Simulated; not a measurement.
## NaTiO2: the effect of target pressure

NaTiO2:

```
Ti Na O
1.0
     1.50659    0.86983    5.39905
    -1.50659    0.86983    5.39905
     0.00000   -1.73966    5.39905
Ti Na O
1 1 2
Direct
  0.50000 0.50000 0.50000
  0.00000 0.00000 0.00000
  0.23620 0.23620 0.23620
  0.76380 0.76380 0.76380
```

The cell comes from a database or a generator and needn't be the stable form of this composition.

Alike in all runs:

```yaml
Program: an electronic-structure code
Task: relaxation of cell and atoms
Functional: PBEsol
Potentials_or_basis: built-in PAW
Cutoff: "420 eV (not typed: the program's choice for these potentials)"
k_mesh: 10 × 10 × 10
Occupations: fermi-dirac, width 0.05 eV
Spin: no spin polarisation
```

Each run relaxes the cell or the atoms first.

Q: One run gave: relaxed volume 8.84 Å³/atom. Which target pressure did it use?
A. 20 GPa
B. 30 GPa
C. 5 GPa
D. 0 GPa
E. 2 GPa

A: B.

```tsv
target pressure	relaxed volume (Å³/atom)
0 GPa	10.34
2 GPa	10.19
5 GPa	9.99
10 GPa	9.69
20 GPa	9.22
30 GPa	8.84
```

Caveats: the plane-wave basis is chosen anew once the cell has moved, so the energies of steps on either side of that aren't comparable; an odd number of electrons without spin polarisation forces a metal; a magnetic or distorted state may lie lower; the PAW data sets come from PBE, with cores solved anew for the run's functional, which leaves a small shift of forces and pressure; the volume moved by over 15 % (some runs).

Time and hardware: 6 timed runs behind this (PBEsol cell relaxation; inputs of 4 atoms) took 45 to 65 s of wall time each (median 50 s), on 2 threads of AMD EPYC 7571. Launch command: `dft run input.yaml --threads 2 --pin off --max-ram 5632MiB --backend cpu --events-out ev --progress --plain --runs-dir out`. The hosts were shared with other jobs. The program was a development build.
